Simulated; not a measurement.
Runs of the program on YbNi2. It takes space group Fd-3m (No. 227, cubic). The conventional cell has a = 7.099 Å, b = 7.099 Å, c = 7.099 Å, α = 90.00°, β = 90.00°, γ = 90.00°. Around Yb (site symmetry -43m) lie 12 Ni at 2.94 Å and 4 Yb at 3.07 Å. Around Ni (site symmetry -3m) lie 6 Ni at 2.51 Å.

| task | level | spin | cell | k mesh | cutoff (eV) | smearing | points for each segment of the path | gap on the mesh (eV) | pressure (GPa) | moment (μB) |
| --- | --- | --- | --- | --- | --- | --- | --- | --- | --- | --- |
| band structure | r2SCAN | collinear, ferromagnetic start | as given | 7 × 7 × 7 | 500 | fermi-dirac 0.05 eV | 14 | none | -2.3 | 1.26 |
| band structure | LDA | collinear, ferromagnetic start | as given | 7 × 7 × 7 | 420 | fermi-dirac 0.05 eV | 14 | none | -9.8 | 0.00 |
| single point | PBE | collinear, ferromagnetic start | as given | 7 × 7 × 7 | 420 | gaussian 0.015 eV | - | none | 2.0 | (a) |
| relaxation of cell and atoms | BLYP+D4 | collinear, ferromagnetic start | relaxed | 7 × 7 × 7 | 420 | fermi-dirac 0.05 eV | - | none | 0.0 | 0.00 |
| band structure | PBEsol | non-collinear, ferromagnetic start, SOC | as given | 5 × 5 × 5 | 420 | fermi-dirac 0.05 eV | 14 | none | (b) | 0.15 |

Alike in all rows: potentials or basis built-in PAW.

Q: Estimate the missing entries.

A: (a) 0.97; (b) -5.2.

Caveats: without U or exact exchange the f levels are misplaced, which can close gaps and shift moments and volumes; spin-orbit coupling is left out, which moves the levels of the heavy elements (some runs); the PAW data sets come from PBE, with cores solved anew for the run's functional, which leaves a small shift of forces and pressure (some runs); the starting moments weren't kept (some runs); the magnetic or orbital state may not be the lowest (some runs); the plane-wave basis is chosen anew once the cell has moved, so the energies of steps on either side of that aren't comparable (some runs); pairwise dispersion overbinds metals, which lowers pressure and volume (some runs).

A k mesh can miss the band edges, and rows without SOC leave out spin-orbit coupling on Yb.

A gap of «none» marks a metal or a gap under the smearing width.

Wall times with 6 atoms in the input: PBE single point, 54 s; BLYP+D4 cell relaxation, 85 s; LDA band structure, 2.2 min; r2SCAN band structure, 4.8 min; PBEsol band structure with spin-orbit coupling, 18 min. They ran on 2 threads of Intel Xeon at 2.5 GHz (Skylake/Cascade Lake). Launch command: `dft run input.yaml --threads 2 --pin off --max-ram 5632MiB --backend cpu --events-out ev --progress --plain --runs-dir out`. The times give a sense of scale, and aren't a controlled comparison. The hosts were shared, so the times are rough. The program was a development build.
